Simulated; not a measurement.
LaTe3

Method: r²SCAN, scalar-relativistic; no spin polarisation; PAW, 500 eV, Γ-centred 6×6×6 mesh, 0.05 eV Gaussian smearing. The datasets are the program's generated set soft_2.

```
CELL_PARAMETERS angstrom
2.21579 -13.54845 0.00000
2.21579 13.54845 0.00000
0.00000 0.00000 4.43178
ATOMIC_POSITIONS crystal
La 0.17020 0.82980 0.75000
La 0.82980 0.17020 0.25000
Te 0.92676 0.07324 0.75000
Te 0.07324 0.92676 0.25000
Te 0.57339 0.42661 0.75000
Te 0.42661 0.57339 0.25000
Te 0.29491 0.70509 0.75000
Te 0.70509 0.29491 0.25000
```

The chain of runs began from a structure of the Materials Project database, expanded in volume; all values here are this work's own. Such entries can be computed or ordered models and not known phases.

The cell above was scaled in volume, and shape and atoms were relaxed at each volume within its symmetry. Energies are counted from the cell above.

Cell and atoms are those of this level's equilibrium.

```
V (Å³/atom)  ΔE (meV/atom)  P (GPa)
      31.93            5.4     1.43
      32.60            1.2     0.68
      33.26            0.0     0.00
      33.93              ?        ?
      34.59            3.2    -0.64
```

**Question.** Fill in the withheld row.

**Answer.** ΔE (meV/atom): 1.0, P (GPa): -0.40.

**Question.** Can a bulk modulus be trusted from these points?

**Answer.** No. The energies are smooth (scatter 0.01 meV/atom), but the fit's B0′ of 18.6 is out of the usual range: the curve is too flat or too lopsided over this range, as for soft or weakly bound crystals, and a third-order form can't fix it.

These numbers lack spin–orbit coupling. The structure is built of weakly bound layers, and this functional has no dispersion term, so their spacing and all that hangs on it (volume, the soft elastic constants, low modes, dielectric constants) are poorly given. The run is a metal.

Wall-clock times with 8 atoms in the input, where recorded: r2SCAN single point, 3.3 min; r2SCAN fixed-volume relaxation (4 runs), 3.3 to 4.8 min each. They ran on 4 threads of Arm Neoverse V1. Launch command: `dft run input.yaml --threads 4 --pin off --max-ram 8192MiB --backend cpu --events-out ev --progress --plain --runs-dir out`. Each time covers all that its run computed. The hosts were shared, so the times are rough. The program was a development build.
